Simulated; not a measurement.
YSe (Fm-3m): electronic heat capacity and spin susceptibility from the density of states

Level of theory: DFT PBE, scalar-relativistic, plane waves, PAW.

Cutoff 420 eV; k points 12×12×12 on the computed 2-atom cell (Γ-centred); Gaussian smearing, width 0.10 eV; no spin polarisation.

Relaxed cell: Fm-3m, a = 5.770 Å, b = 5.770 Å, c = 5.770 Å, α = 90.00°, β = 90.00°, γ = 90.00°, 2 atoms in the primitive cell. Whether it is the stable form of this composition wasn't checked.

The density of states at the Fermi level is 1.062 states/eV in the cell of 2 atoms (1 formula unit; both spins, tetrahedra on a 18×18×18 mesh).

**Question.** What Sommerfeld coefficient and Pauli susceptibility does this give?

**Answer.** Per formula unit N(E_F) = 1.062 states/eV. γ = (π²/3) k_B² N(E_F) N_A = 2.357 mJ/(mol K²) per state/eV, so γ = 2.5 mJ/(mol K²), a mole of formula units. χ_P = μ_B² N(E_F) N_A = 3.23×10⁻⁵ emu/mol per state/eV gives 3.4×10⁻⁵ emu/mol. This is the bare band result: a measured γ of the same phase is as a rule larger by a factor 1 + λ from phonons and spin fluctuations, the spin part of χ is larger by the Stoner factor, and a measured χ also holds orbital and core terms. N(E_F) at one energy is sensitive to the mesh where the density of states has sharp peaks.

Spin polarisation was left out, and a magnetic state may lie lower.

Cost: the PBE single point behind this (2 atoms in its input) took 19 s of wall time on one thread (processor not recorded). The program was a development build.
